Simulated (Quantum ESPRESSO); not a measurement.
**AlAg under changes of volume**

One of the cells (16.418 Å³/atom); the others are scaled copies at fixed shape and fractional positions:

```xyz
2
Lattice="2.9264 0.0000 0.0000 -1.4632 2.5343 0.0000 0.0000 0.0000 4.4276" Properties=species:S:1:pos:R:3 pbc="T T T"
Ag    1.4632    0.8448    0.0000
Al    0.0000    0.0000    2.2138
```

The cell comes from a database or a generator and needn't be the stable form of this composition.

| Quantity | Value |
| --- | --- |
| Program | Quantum ESPRESSO 7.5 |
| Functional | r2SCAN |
| Potentials or basis | SG15 PBE 1.2 |
| Cutoff | 1020 eV |
| Density cutoff | 4082 eV |
| k mesh | 6 × 6 × 4 |
| Occupations | fermi-dirac, width 0.05 eV |
| Spin | no spin polarisation |

| volume (Å³/atom) | energy over the lowest point (meV/atom) | pressure (GPa) |
| --- | --- | --- |
| 15.433 | 23.21 | 7.9 |
| 15.762 | 10.04 | 5.0 |
| 16.090 | ? | ? |
| 16.418 | 0.00 | 0.1 |
| 16.747 | 1.94 | -2.0 |
| 17.075 | 7.82 | -3.8 |
| 17.404 | 17.19 | -5.4 |

Task: What does the run at 16.090 Å³/atom give?

Result: Energy over the lowest point 2.51 meV/atom; pressure 2.4 GPa.

Worked out: A Birch-Murnaghan fit of order 3 (a polynomial in V^(-2/3)) to the other rows has its minimum at 16.43 Å³/atom with B0 = V·E''(V) = 108 GPa and B' = 5.0 at fixed shape and positions, which overstates the stiffness. It gives 2.52 meV/atom at 16.090 Å³/atom, against the run's 2.51, and -dE/dV = 2.4 GPa, against 2.4.

Energies are extrapolated to zero smearing.

Caveats: all runs use coarse meshes; the potentials were made for another functional, which shifts forces and pressure.

Cost: 7 timed runs behind this (r2SCAN single point; inputs of 2 atoms) took 99 s to 1.7 min of wall time each (median 1.7 min), on 2 MPI ranks of Arm Neoverse V2. Launch command: `OMP_NUM_THREADS=1 mpirun -n 2 pw.x -nk 2 -in pw.in > pw.out`. The hosts were shared, so the times are rough.
